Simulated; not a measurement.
**NiH: computed properties**

Computed with DFT r2SCAN, scalar-relativistic, plane waves, PAW.

Plane waves to 500 eV, a k mesh through Γ of 20×20×20 on the computed 2-atom cell and Gaussian smearing (0.10 eV); no spin polarisation.

The structure is relaxed at this level of theory with its symmetry kept. Whether it is the stable form of this composition wasn't checked.

```cif
data_structure
_symmetry_space_group_name_H-M 'Fm-3m'
_symmetry_Int_Tables_number 225
_cell_length_a 3.6793
_cell_length_b 3.6793
_cell_length_c 3.6793
_cell_angle_alpha 90.000
_cell_angle_beta 90.000
_cell_angle_gamma 90.000
_cell_volume 49.81
loop_
_atom_site_label
_atom_site_type_symbol
_atom_site_symmetry_multiplicity
_atom_site_Wyckoff_symbol
_atom_site_fract_x
_atom_site_fract_y
_atom_site_fract_z
_atom_site_occupancy
Ni1 Ni 4 a 0.00000 0.00000 0.00000 1
H1 H 4 b 0.50000 0.00000 0.00000 1
```

(1) Formation energy from the elements' standard states (uncorrected)?

(2) Density of states at the Fermi level?

(3) Löwdin character within 0.5 eV of the Fermi level?

(4) Bulk modulus?

(5) Its pressure derivative?

(6) Bader charges (e)?

A ferromagnetic start lost its moments in a first run, so spin was left out; other magnetic orders weren't tried.

## Answers

(1) -0.009 eV/atom.

(2) 0.73 states/eV per cell.

(3) Ni 3d 89 %.

(4) 218 GPa.

(5) 4.6.

(6) Ni (1 in the cell) 0.25, H (1 in the cell) -0.25.

Cost: 6 runs of about 1.5 core-minutes in all, on Arm Neoverse V1 (shared hosts).